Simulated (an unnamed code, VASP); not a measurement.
Two plane-wave programs on MgSb

INCAR

```
PREC     = Accurate       # precision mode
ENCUT    = 520            # plane-wave cutoff, eV
EDIFF    = 1E-7           # SCF threshold, eV
ISMEAR   = -1             # smearing method
SIGMA    = 0.05           # smearing width, eV
LREAL    = False          # projectors in reciprocal space
LASPH    = True           # aspherical terms in the spheres
NELM     = 60             # most SCF steps
ALGO     = Normal         # electronic algorithm
ISIF     = 2              # what is computed and relaxed
LWAVE    = False          # write WAVECAR
LCHARG   = False          # write CHGCAR
GGA      = PE             # functional
NBANDS   = 10             # bands
```

File KPOINTS:

```
regular mesh
0
Gamma
  8 8 8
```

Contents of POSCAR:

```
MgSb
1.0
    0.0000000000      2.9151267909      2.9151267909
    2.9151267909      0.0000000000      2.9151267909
    2.9151267909      2.9151267909      0.0000000000
Sb Mg
1 1
Direct
    0.5000000000      0.5000000000      0.5000000000
    0.0000000000      0.0000000000      0.0000000000
```

The input input.yaml:

```yaml
crystal:
  lattice:
    - [0.0, 2.9151267909, 2.9151267909]
    - [2.9151267909, 0.0, 2.9151267909]
    - [2.9151267909, 2.9151267909, 0.0]
  atoms:
    - { symbol: Sb, position: [0.5, 0.5, 0.5] }
    - { symbol: Mg, position: [0.0, 0.0, 0.0] }
hamiltonian:
  xc: pbe
  pseudopotentials: { kind: paw }
kpoints:
  mp_grid: { grid: [8, 8, 8] }
scf:
  occupations: { method: fermi_dirac, width: 0.05 }
output:
  forces: true
  stress: true
  eigenvalues: true
  write_density: true
  write_potential: true
  elf: true
  volumetric_format: npy
```

Change from the starting cell: volume scaled by 0.94.

Alike in both runs: task single point; functional PBE; k mesh 8 × 8 × 8; occupations fermi-dirac, width 0.05 eV; no spin polarisation.

|  | VASP | unnamed code |
| --- | --- | --- |
| version | VASP 6.6.1 | unnamed code |
| potentials or method | VASP PAW PBE potentials, release 64 (Sb, Mg) | unnamed-code PAW |
| plane-wave cutoff (eV) | 520 | 420 |
| valence electrons in the cell | 7 | 25 |

|  | VASP | unnamed code | unnamed code less VASP |
| --- | --- | --- | --- |
| gap on the k mesh at the Fermi level (eV) | none | none | - |
| pressure (GPa) | 3.0 | 3.0 | -0.01 |

A gap of «none» marks a metal or a gap that the smearing closes. With one functional, cell and mesh, what is left measures potentials, basis and numerics. The two sets of potentials don't hold the same shells in valence.

The runs have no spin-orbit coupling, so splittings on Sb are missing.

Time and hardware:

- unnamed code: 1.1 s of wall time on 2 threads of an Arm Neoverse V1, started by `dft run input.yaml --threads 2 --pin off --max-ram 5120MiB --backend cpu --events-out ev --progress --plain --runs-dir out`.

Each run was timed once on a host shared with other jobs, which can slow it. A time includes anything else that the run computed. The unnamed code was a development build.
